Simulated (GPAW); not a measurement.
# CuI (Marshite) (F-43m) in GPAW: a series of runs, part 2 of 2

GPAW 26.7.0. The steps go on from the part before.

**4. Equation of state, revTPSS**

Contents of run.py:

```python
from ase import Atoms
from ase.eos import EquationOfState
from ase.io import Trajectory
from ase.units import GPa
from gpaw import GPAW, PW

atoms = Atoms(['I', 'Cu'],
              cell=[[0.0, 3.0315, 3.0315],
                    [3.0315, 0.0, 3.0315],
                    [3.0315, 3.0315, 0.0]],
              scaled_positions=[[0.0, 0.0, 0.0],
                                [0.75, 0.75, 0.75]],
              pbc=True)

traj = Trajectory('eos.traj', 'w')
volumes, energies = [], []
for x in [0.94, 0.96, 0.98, 1.0, 1.02, 1.04, 1.06]:
    a = atoms.copy()
    a.set_cell(atoms.cell * x**(1 / 3), scale_atoms=True)
    calc = GPAW(mode=PW(600),
                xc='MGGA_X_REVTPSS+MGGA_C_REVTPSS',
                kpts={'size': (6, 6, 6), 'gamma': True},
                occupations={'name': 'fermi-dirac', 'width': 0.05},
                nbands=19,
                convergence={'density': 1e-05, 'energy': 1e-05},
                eigensolver='davidson',
                maxiter=150,
                txt=f'eos-{x:.2f}.txt')
    a.calc = calc
    energies.append(a.get_potential_energy(force_consistent=True))
    volumes.append(a.get_volume())
    p = -a.get_stress()[:3].mean() / GPa
    calc.write(f'eos-{x:.2f}.gpw')
    traj.write(a)
    print(f'{x:.2f} {volumes[-1]:10.4f} A^3 {energies[-1]:14.6f} eV {p:9.3f} GPa', flush=True)

v0, e0, B = EquationOfState(volumes, energies, eos='birchmurnaghan').fit()
print(f'V0 = {v0:.4f} A^3, E0 = {e0:.6f} eV, B0 = {B / GPa:.2f} GPa')
```

Started as:

```
$ OMP_NUM_THREADS=1 python run.py
```

Hardware: 1 thread of Intel Xeon 6975P-C (Granite Rapids), shared host.

Results (log left out):

* Equilibrium volume: 27.33 Å³/atom (rough: see the caveat)
* Bulk modulus: 43 GPa (rough)

Energy against volume, from the lowest point:
```csv
volume (Å³/atom),energy (meV/atom)
26.188,6.96
26.745,1.65
27.302,0.00
27.859,1.32
28.417,5.33
28.974,11.76
29.531,20.27
```

Caveat: with these Cu and Au data sets, volumes or pressures lay over 1.5 % or 2 GPa off other programs in two to four cells of ten; the PAW data sets were made with another functional, which shifts forces and pressure a little; the run has no spin polarisation. Spin-orbit coupling is left out, which matters for the levels of I.

**5. G0W0 quasiparticle levels, PBE**

Contents of run.py:

```python
import json
import numpy as np
from ase import Atoms
from ase.dft.bandgap import bandgap
from ase.io import write
from gpaw import GPAW, PW
from gpaw.response.g0w0 import G0W0

atoms = Atoms(['I', 'Cu'],
              cell=[[0.0, 3.0315, 3.0315],
                    [3.0315, 0.0, 3.0315],
                    [3.0315, 3.0315, 0.0]],
              scaled_positions=[[0.0, 0.0, 0.0],
                                [0.75, 0.75, 0.75]],
              pbc=True)

calc = GPAW(mode=PW(450),
            xc='PBE',
            kpts={'size': (4, 4, 4), 'gamma': True},
            occupations={'name': 'fermi-dirac', 'width': 0.001},
            nbands=19,
            convergence={'density': 1e-06},
            maxiter=150,
            txt='gpaw.txt')
atoms.calc = calc
energy = atoms.get_potential_energy()
calc.write('gs.gpw')
write('result.traj', atoms)
print(f'Energy: {energy:.6f} eV')
print('Fermi level:', round(calc.get_fermi_level(), 4), 'eV')
print(f'Gap: {bandgap(calc)[0]:.4f} eV, direct: {bandgap(calc, direct=True)[0]:.4f} eV')

calc.diagonalize_full_hamiltonian(nbands=236)
calc.write('full.gpw', mode='all')

ibz = calc.get_ibz_k_points()
gap, vbm, cbm = bandgap(calc, output=None)
gap, direct, _ = bandgap(calc, direct=True, output=None)
gamma = int(np.abs(ibz).sum(1).argmin())
kpts = sorted({gamma, vbm[1], cbm[1], direct[1]})
gw = G0W0(calc='full.gpw',
          filename='gw',
          ecut=150,
          ecut_extrapolation=True,
          relbands=(-2, 2),
          kpts=kpts,
          integrate_gamma='WS',
          ppa=True)
gw.calculate()
results = {mode: {key: np.asarray(r[key]).tolist() for key in ['f', 'eps', 'vxc', 'exx', 'sigma', 'Z', 'qp', 'sigma_eskn']}
           for mode, r in gw.all_results.items()}
json.dump({'kpts': ibz[kpts].tolist(), 'results': results}, open('gw.json', 'w'))
for mode, r in results.items():
    f, qp = np.array(r['f']), np.array(r['qp'])
    print(mode, 'quasiparticle energies (eV):')
    print(qp.round(3))
    print(mode, 'gap:', round(qp[f < 0.5].min() - qp[f > 0.5].max(), 4), 'eV')
```

Potentials or basis: GPAW PAW data sets (gpaw-data 1.2.1), pw.

Started as:

```
$ OMP_NUM_THREADS=1 python run.py
```

gpaw.txt:

```text
__  _  _
 | _ |_)|_||  |
 |__||  | ||/\| - 26.7.0

Input parameters:
  mode=PW(ecut=450.00000000000006),
  convergence={'density': 1e-06},
  kpts=MonkhorstPack(size=(4, 4, 4), gamma=True),
  maxiter=150,
  nbands=19,
  occupations=Occupations(name='fermi-dirac', width=0.001),
  xc=XC(name='PBE')

Diagonalizing LCAO Hamiltonian
Converting LCAO to pw mode

                     Cu

       I

Atoms  # Å, Bohr magnetons
|   | symbol |        x |        y |        z |    initial magnetic moments |
|---|--------|----------|----------|----------|-----------------------------|
| 0 |      I | 0.000000 | 0.000000 | 0.000000 | ( 0.0000,  0.0000,  0.0000) |
| 1 |     Cu | 4.547250 | 4.547250 | 4.547250 | ( 0.0000,  0.0000,  0.0000) |

Unit cell  # Å
| periodic |        x |        y |        z |  lengths |    angles |
|----------|----------|----------|----------|----------|-----------|
|      yes | 0.000000 | 3.031500 | 3.031500 | 4.287188 | 60.000000 |
|      yes | 3.031500 | 0.000000 | 3.031500 | 4.287188 | 60.000000 |
|      yes | 3.031500 | 3.031500 | 0.000000 | 4.287188 | 60.000000 |

Number of symmetries: 24
Symmetry operations  # r_c * U_cc + t_c -> r_c
|    | kind |            matrix            |
|----|------|------------------------------|
|  0 |  E   |  1, 0, 0,  0, 1, 0,  0, 0, 1 |
|  1 |  σ   |  1, 0, 0,  0, 0, 1,  0, 1, 0 |
|  2 |  σ   |  1, 0,-1,  0, 1,-1,  0, 0,-1 |
|  3 |  C3  |  1, 0,-1,  0, 0,-1,  0, 1,-1 |
|  4 |  C3  |  1,-1, 0,  0,-1, 1,  0,-1, 0 |
|  5 |  σ   |  1,-1, 0,  0,-1, 0,  0,-1, 1 |
|  6 |  σ   |  0, 1, 0,  1, 0, 0,  0, 0, 1 |
|  7 |  C3  |  0, 1, 0,  0, 0, 1,  1, 0, 0 |
|  8 |  C2  |  0, 1,-1,  1, 0,-1,  0, 0,-1 |
|  9 |  S4  |  0, 1,-1,  0, 0,-1,  1, 0,-1 |
| 10 |  C3  |  0, 0, 1,  1, 0, 0,  0, 1, 0 |
| 11 |  σ   |  0, 0, 1,  0, 1, 0,  1, 0, 0 |
| 12 |  S4  |  0, 0,-1,  1, 0,-1,  0, 1,-1 |
| 13 |  C3  |  0, 0,-1,  0, 1,-1,  1, 0,-1 |
| 14 |  S4  |  0,-1, 1,  1,-1, 0,  0,-1, 0 |
| 15 |  C2  |  0,-1, 1,  0,-1, 0,  1,-1, 0 |
| 16 |  C3  |  0,-1, 0,  1,-1, 0,  0,-1, 1 |
| 17 |  S4  |  0,-1, 0,  0,-1, 1,  1,-1, 0 |
| 18 |  S4  | -1, 1, 0, -1, 0, 1, -1, 0, 0 |
| 19 |  C3  | -1, 1, 0, -1, 0, 0, -1, 0, 1 |
| 20 |  C3  | -1, 0, 1, -1, 1, 0, -1, 0, 0 |
| 21 |  S4  | -1, 0, 1, -1, 0, 0, -1, 1, 0 |
| 22 |  σ   | -1, 0, 0, -1, 1, 0, -1, 0, 1 |
| 23 |  C2  | -1, 0, 0, -1, 0, 1, -1, 1, 0 |

BZ-sampling:
  Number of BZ points: 64
  Number of IBZ points: 8

  Monkhorst-Pack size: [4, 4, 4]
  Monkhorst-Pack shift: [0.125, 0.125, 0.125]

K-points  # in reciprocal-cell coordinates
|   |                                coordinates |     weight |
|---|--------------------------------------------|------------|
| 0 | (  0.00000000,   0.00000000,   0.00000000) | 0.01562500 |
| 1 | (  0.25000000,   0.25000000,   0.00000000) | 0.09375000 |
| 2 | (  0.25000000,   0.25000000,   0.25000000) | 0.12500000 |
| 3 | (  0.50000000,   0.25000000,  -0.25000000) | 0.09375000 |
| 4 | (  0.50000000,   0.25000000,   0.25000000) | 0.18750000 |
| 5 | (  0.50000000,   0.50000000,   0.00000000) | 0.04687500 |
| 6 | (  0.50000000,   0.50000000,   0.25000000) | 0.37500000 |
| 7 | (  0.50000000,   0.50000000,   0.50000000) | 0.06250000 |

Plane wave coefficients: 1243
Cutoff: 450.00000000000006 eV

Spin-components: 1 (collinear spins)
Bands:           19
Projectors:      11
Spin-degeneracy: 2
Datatype:        complex128

Parallelization:
  kpt:    1
  domain: 1
  band:   1

Density:
  Valence electrons: 18.0
  Components: 1
  Grid points: [21 21 21]
  Charge: 0.0  # |e|

Potential:
  Grid points: [21 21 21]

species:
  I:
    name:    Iodine
    Z:       53.0
    valence: 7
    core:    46
    charge:  0.0  # [|e|]
    compensation charges:
      type: gauss
      rc: 0.37  # [Å]
      lmax: 2
    cutoffs:
      filter: 2.06  # [Å]
      core: 2.90  # [Å]
    projectors
    | kind |    occ | energy [eV] | rcut [Å] |
    |------|--------|-------------|----------|
    |   5s |  2.000 |     -17.382 |    1.164 |
    |   5p |  5.000 |      -7.088 |    1.164 |
    |    s |        |       9.829 |    1.164 |
    |    p |        |      20.123 |    1.164 |
    |    d |        |       0.000 |    1.164 |

    Using partial waves for I as LCAO basis

  Cu:
    name:    Copper
    Z:       29.0
    valence: 11
    core:    18
    charge:  0.0  # [|e|]
    compensation charges:
      type: gauss
      rc: 0.33  # [Å]
      lmax: 2
    cutoffs:
      filter: 2.06  # [Å]
      core: 2.43  # [Å]
    projectors
    | kind |    occ | energy [eV] | rcut [Å] |
    |------|--------|-------------|----------|
    |   4s |  1.000 |      -4.609 |    1.164 |
    |   4p |  0.000 |      -0.698 |    1.164 |
    |   3d | 10.000 |      -5.039 |    1.058 |
    |    s |        |      22.603 |    1.164 |
    |    p |        |      26.513 |    1.164 |
    |    d |        |      22.172 |    1.058 |

    Using partial waves for Cu as LCAO basis

Reference energy: -238562.247507  # eV

eigensolver:
  PPCG
  Converge bands: occupied
  niter=2

density mixing:
  MSR1-Mixer
  Pratt-step length: 0.05
  Maximum mixing coefficient: 0.75
  Old densities: 10
  SVD Regularization: 0.005
  Good broyden scale: 1.0
  Trust region scale: 1.0
  Backstep threshold: 4.0
  History deletion threshold: 6.0
  Fourier metric: weight=20.0, sigma=0.015

occupation numbers:
  Fermi-Dirac:
    width: 0.0010  # eV

poisson solver:
  ecut: 3600.0000000000005  # eV

xc functional:
  name: PBE with 2 nearest neighbor stencil

convergence criteria:
- Maximum integral of absolute [dens]ity change: 1e-06 electrons / valence electron
- Maximum [total energy] change in last 3 cyles: 0.0005 eV / valence electron
- Maximum integral of absolute [eigenst]ate change: 4e-08 eV^2 / valence electron
maximum number of iterations: 150

SCF iterations
|iter     | |      energy | eigst |  dens |
|---------|-|-------------|-------|-------|
|iter:   1| |   -5.579347 | -0.06 |       |
|iter:   2| |   -5.486469 | -2.40 | -1.30 |
|iter:   3| |   -5.374917 | -2.08 | -1.38 |
|iter:   4| |   -5.372818 | -4.14 | -1.72 |
|iter:   5| |   -5.371606c| -3.77 | -1.89 |
|iter:   6| |   -5.371634c| -5.62 | -3.06 |
|iter:   7| |   -5.371649c| -6.14 | -3.34 |
|iter:   8| |   -5.371649c| -7.71c| -4.27 |
|iter:   9| |   -5.371649c| -7.61c| -4.73 |
|iter:  10| |   -5.371649c| -8.53c| -5.46 |
|iter:  11| |   -5.371649c| -9.15c| -5.82 |
|iter:  12| |   -5.371649c|-10.06c| -6.86c|

Converged in 12 steps
Energy contributions relative to reference atoms: (reference = -238562.247507)

Energy contributions:
  Kinetic:           1.408991
  Coulomb:          -2.025831
  Zero:              0.082853
  External:          0.000000
  Xc:               -4.837663
  Entropy:          -0.000000
  Spinorbit:         0.000000
  ----------------------------
  Free energy:      -5.371649
  Extrapolated:     -5.371649

dipole moment: (-27.524172, -27.524172, -27.524172)  # |e|*Ang

Fermi level: 5.434
Eigenvalues  # (at kpt = [0.000, 0.000, 0.000])
| band index |      eig [eV] | occ [0-2] |
|------------|---------------|-----------|
|          0 |        -9.534 |     2.000 |
|          1 |         0.835 |     2.000 |
|          2 |         0.835 |     2.000 |
|          3 |         0.835 |     2.000 |
|          4 |         2.641 |     2.000 |
|          5 |         2.641 |     2.000 |
[... 9 lines left out ...]
|         15 |        14.179 |     0.000 |
|         16 |        15.582 |     0.000 |
|        ... |               |           |
|         18 |        15.582 |     0.000 |

Gap: 1.133 eV
Transition (v -> c):
  (s=0, k=0, n=8, [0.00, 0.00, 0.00]) -> (s=0, k=0, n=9, [0.00, 0.00, 0.00])
No difference between direct/indirect transitions
# Writing to gs.gpw (mode='')

Matrix size: 1243x1243
# Writing to full.gpw (mode='all')
```

Results:

- Free energy: -5.3716 eV
- Band gap on the k mesh, mean-field level: 1.13 eV, direct
- Quasiparticle gap: 1.84 eV
- Least direct quasiparticle gap: 1.84 eV

Caveat: the k mesh is coarse (spacing up to 0.45 Å⁻¹), so the values aren't converged; the quasiparticle gap is taken among the few k points that were corrected; the long-wavelength limit can be off by several per cent where d states take part; spin-orbit coupling is left out, which moves the levels of the heavy elements.

**6. Dielectric tensor, LDA**

Contents of run.py:

```python
import numpy as np
from ase import Atoms
from ase.dft.bandgap import bandgap
from ase.io import write
from gpaw import GPAW, PW
from gpaw.response.df import DielectricFunction

atoms = Atoms(['I', 'Cu'],
              cell=[[0.0, 3.0315, 3.0315],
                    [3.0315, 0.0, 3.0315],
                    [3.0315, 3.0315, 0.0]],
              scaled_positions=[[0.0, 0.0, 0.0],
                                [0.75, 0.75, 0.75]],
              pbc=True)

calc = GPAW(mode=PW(450),
            xc='LDA',
            kpts={'size': (6, 6, 6), 'gamma': True},
            occupations={'name': 'fermi-dirac', 'width': 0.001},
            nbands=19,
            convergence={'density': 1e-06},
            maxiter=150,
            txt='gpaw.txt')
atoms.calc = calc
energy = atoms.get_potential_energy()
calc.write('gs.gpw')
write('result.traj', atoms)
print(f'Energy: {energy:.6f} eV')
print('Fermi level:', round(calc.get_fermi_level(), 4), 'eV')
print(f'Gap: {bandgap(calc)[0]:.4f} eV, direct: {bandgap(calc, direct=True)[0]:.4f} eV')

for size in [(14, 14, 14), (19, 19, 19)]:
    name = 'x'.join(str(n) for n in size)
    dense = calc.fixed_density(kpts={'size': size, 'gamma': True},
                               nbands=35, convergence={'bands': 29, 'eigenstates': 1e-7},
                               update_fermi_level=True, txt=f'dense-{name}.txt')
    dense.write(f'{name}.gpw', mode='all')
    df = DielectricFunction(f'{name}.gpw', frequencies=np.array([0.0]), hilbert=False, eta=0.001,
                            ecut=80, nbands=29, intraband=False, txt=f'df-{name}.txt')
    for xc in ['RPA', 'LR0.2', 'ALDA_X']:
        for direction in ['x', 'y', 'z', [0, 1, 1], [1, 0, 1], [1, 1, 0]]:
            e0, e = df.get_macroscopic_dielectric_constant(xc=xc, direction=direction)
            print(f'{name} {xc} {direction}: {e0:.4f} without, {e:.4f} with local fields')
```

Potentials or basis: the program's PAW data sets (release 1.2.1) made for this functional, pw.

Started as:

```
$ OMP_NUM_THREADS=1 python run.py
```

gpaw.txt:

```text
__  _  _
 | _ |_)|_||  |
 |__||  | ||/\| - 26.7.0

Input parameters:
  mode=PW(ecut=450.00000000000006),
  convergence={'density': 1e-06},
  kpts=MonkhorstPack(size=(6, 6, 6), gamma=True),
  maxiter=150,
  nbands=19,
  occupations=Occupations(name='fermi-dirac', width=0.001),
  xc=XC(name='LDA')

Diagonalizing LCAO Hamiltonian
Converting LCAO to pw mode

                     Cu

       I

Atoms  # Å, Bohr magnetons
|   | symbol |        x |        y |        z |    initial magnetic moments |
|---|--------|----------|----------|----------|-----------------------------|
| 0 |      I | 0.000000 | 0.000000 | 0.000000 | ( 0.0000,  0.0000,  0.0000) |
| 1 |     Cu | 4.547250 | 4.547250 | 4.547250 | ( 0.0000,  0.0000,  0.0000) |

Unit cell  # Å
| periodic |        x |        y |        z |  lengths |    angles |
|----------|----------|----------|----------|----------|-----------|
|      yes | 0.000000 | 3.031500 | 3.031500 | 4.287188 | 60.000000 |
|      yes | 3.031500 | 0.000000 | 3.031500 | 4.287188 | 60.000000 |
[... 170 lines left out ...]
|iter:   6| |   -6.772146c| -5.48 | -3.00 |
|iter:   7| |   -6.772138c| -6.54 | -3.33 |
|iter:   8| |   -6.772137c| -7.33 | -3.87 |
|iter:   9| |   -6.772137c| -7.85c| -4.73 |
|iter:  10| |   -6.772137c| -8.61c| -5.13 |
|iter:  11| |   -6.772137c| -9.20c| -6.01c|

Converged in 11 steps
Energy contributions relative to reference atoms: (reference = -238334.582276)

Energy contributions:
  Kinetic:          -2.278155
  Coulomb:           1.129578
  Zero:              0.045053
  External:          0.000000
  Xc:               -5.668613
  Entropy:          -0.000000
  Spinorbit:         0.000000
  ----------------------------
  Free energy:      -6.772137
  Extrapolated:     -6.772137

dipole moment: (-27.689680, -27.689680, -27.689680)  # |e|*Ang

Fermi level: 5.003
Eigenvalues  # (at kpt = [0.000, 0.000, 0.000])
| band index |      eig [eV] | occ [0-2] |
|------------|---------------|-----------|
|          0 |        -9.954 |     2.000 |
|          1 |         0.452 |     2.000 |
|          2 |         0.452 |     2.000 |
|          3 |         0.452 |     2.000 |
|          4 |         2.191 |     2.000 |
|          5 |         2.191 |     2.000 |
[... 9 lines left out ...]
|         15 |        13.882 |     0.000 |
|         16 |        15.105 |     0.000 |
|        ... |               |           |
|         18 |        15.105 |     0.000 |

Gap: 0.954 eV
Transition (v -> c):
  (s=0, k=0, n=8, [0.00, 0.00, 0.00]) -> (s=0, k=0, n=9, [0.00, 0.00, 0.00])
No difference between direct/indirect transitions
# Writing to gs.gpw (mode='')
```

stdout:

```text
Energy: -6.772137 eV
Fermi level: 5.0029 eV
Gap: 0.9544 eV, direct: 0.9544 eV
14x14x14 RPA x: 7.0589 without, 6.4022 with local fields
14x14x14 RPA y: 7.0589 without, 6.4022 with local fields
14x14x14 RPA z: 7.0589 without, 6.4022 with local fields
[... 22 lines left out ...]
19x19x19 LR0.2 y: 7.0376 without, 6.8923 with local fields
19x19x19 LR0.2 z: 7.0376 without, 6.8923 with local fields
19x19x19 LR0.2 [0, 1, 1]: 7.0376 without, 6.8923 with local fields
19x19x19 LR0.2 [1, 0, 1]: 7.0376 without, 6.8923 with local fields
19x19x19 LR0.2 [1, 1, 0]: 7.0376 without, 6.8923 with local fields
19x19x19 ALDA_X x: 7.0376 without, 6.6070 with local fields
19x19x19 ALDA_X y: 7.0376 without, 6.6070 with local fields
19x19x19 ALDA_X z: 7.0376 without, 6.6070 with local fields
19x19x19 ALDA_X [0, 1, 1]: 7.0376 without, 6.6070 with local fields
19x19x19 ALDA_X [1, 0, 1]: 7.0376 without, 6.6070 with local fields
19x19x19 ALDA_X [1, 1, 0]: 7.0376 without, 6.6070 with local fields
```

Results:

| Item | Value |
| --- | --- |
| Free energy | -6.7721 eV |
| Band gap on the k mesh | 0.95 eV, direct |
| Electronic dielectric tensor (diagonal) | 6.38 |

Electronic dielectric tensor:
```
6.38 0.00 0.00
0.00 6.38 0.00
0.00 0.00 6.38
```

Caveat: the long-wavelength limit can be off by several per cent where d states take part; spin-orbit coupling is left out, which moves the levels of the heavy elements; an odd mesh through Γ misses points on the zone boundary, where band edges often lie.

**7. The runs side by side**

| task | level | potentials or basis | spin | U | k mesh | cutoff (eV) | smearing | band path | band points | spin axis theta (degrees) | spin axis phi (degrees) | soc after scf | mesh quality | gap on the mesh (eV) | pressure (GPa) |
| --- | --- | --- | --- | --- | --- | --- | --- | --- | --- | --- | --- | --- | --- | --- | --- |
| band structure | PW91 | PAW data sets generated in the run's folder for this functional, pw | SOC, no magnetisation | - | 6 × 6 × 6 | 600 | fermi-dirac 0.05 eV | GXWKGLUWLK,UX | 80 | 54.7 | 45 | second variation | not flagged | 0.93 | 0.8 |
| band structure | PBE+U | GPAW PAW data sets (gpaw-data 1.2.1), pw | off | Cu d U = 6 eV | 6 × 6 × 6 | 600 | fermi-dirac 0.05 eV | GXWKGLUWLK,UX | 100 | - | - | - | not flagged | 2.04 | 2.3 |
| equation of state | revTPSS | GPAW PAW data sets (gpaw-data 1.2.1), pw | off | - | 6 × 6 × 6 | 600 | fermi-dirac 0.05 eV | - | - | - | - | - | not flagged | - | - |
| G0W0 quasiparticle levels | PBE | GPAW PAW data sets (gpaw-data 1.2.1), pw | off | - | 4 × 4 × 4 | 450 | fermi-dirac 0.001 eV | - | - | - | - | - | coarse | - | - |
| dielectric tensor | LDA | the program's PAW data sets (release 1.2.1) made for this functional, pw | off | - | 6 × 6 × 6 | 450 | fermi-dirac 0.001 eV | - | - | - | - | - | not flagged | 0.95 | - |

Alike in all rows: cell as given.

Caveats: some runs use coarse meshes; with these Cu and Au data sets, volumes or pressures lay over 1.5 % or 2 GPa off other programs in two to four cells of ten (some runs); spin-orbit coupling is left out, which moves the levels of the heavy elements (some runs); the long-wavelength limit can be off by several per cent where d states take part (some runs); spin-orbit coupling was added after a scalar SCF, so levels and gaps hold it while energy, forces, pressure and moments don't (some runs); this program's spin-orbit splittings come out too wide for heavy elements (some runs); the PAW data sets were made with another functional, which shifts forces and pressure a little (some runs).

Total energies depend on the potentials used, so only differences within one code and one set of settings carry meaning.

**8. Comparison with measurements**

Step 6. Against the measured high-frequency dielectric constant of CuI, 4.84 (a printed reference work, data compilation), the calculated 6.38 is off by +31.8 %. So large a miss can be the level of theory's own, or it may mean another phase, state or a wrong row.
